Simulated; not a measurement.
## What moves the pressure of YS?

```yaml
crystal:
  lattice:
    - [0.00000, 2.74365, 2.74365]
    - [2.74365, 0.00000, 2.74365]
    - [2.74365, 2.74365, 0.00000]
  atoms:
    - { symbol: Y, position: [0.50000, 0.50000, 0.50000] }
    - { symbol: S, position: [0.00000, 0.00000, 0.00000] }
```

Atom numbers follow the list: Y1, S2.

The cell is COD entry 1539528, as deposited and not checked against the literature; nothing was relaxed.

Spin polarisation is left out, and whether a magnetic state lies lower isn't shown here.

All numbers below come from DFT, PBE, all-electron LAPW, scalar-relativistic.

Numerical set-up: a Γ-centred 8×8×8 k mesh, Fermi–Dirac smearing of 0.01 eV, basis error target 0.25 meV/atom, no spin polarisation.

In this reference run the pressure is 2.4 GPa (positive in compression). Each change below is made alone, on the same k mesh, with fractional coordinates held unless an atom is moved; x, y and z are the Cartesian axes.

**Question.** Order the changes by the shift of the pressure, most negative first.
A. volume scaled by 1.025
B. functional pbesol
C. spin-orbit coupling on
D. functional lda
E. volume scaled by 0.975
F. no relativity

**Answer.** D (-6.2 GPa), B (-3.8 GPa), A (-2.4 GPa), C (0.0 GPa), F (+0.5 GPa), E (+2.8 GPa).

Cost: 7 timed runs behind this (inputs of 2 atoms) took 2.8 to 52 s of wall time each (median 6.3 s), on one thread of Intel Xeon Platinum 8488C (Sapphire Rapids), where recorded. Launch command of the longest: `dft run input.yaml --threads 1 --pin off --max-ram 2048MiB --backend cpu --events-out ev --progress --plain --runs-dir out`. Some hosts were shared with other jobs. The program was a development build.
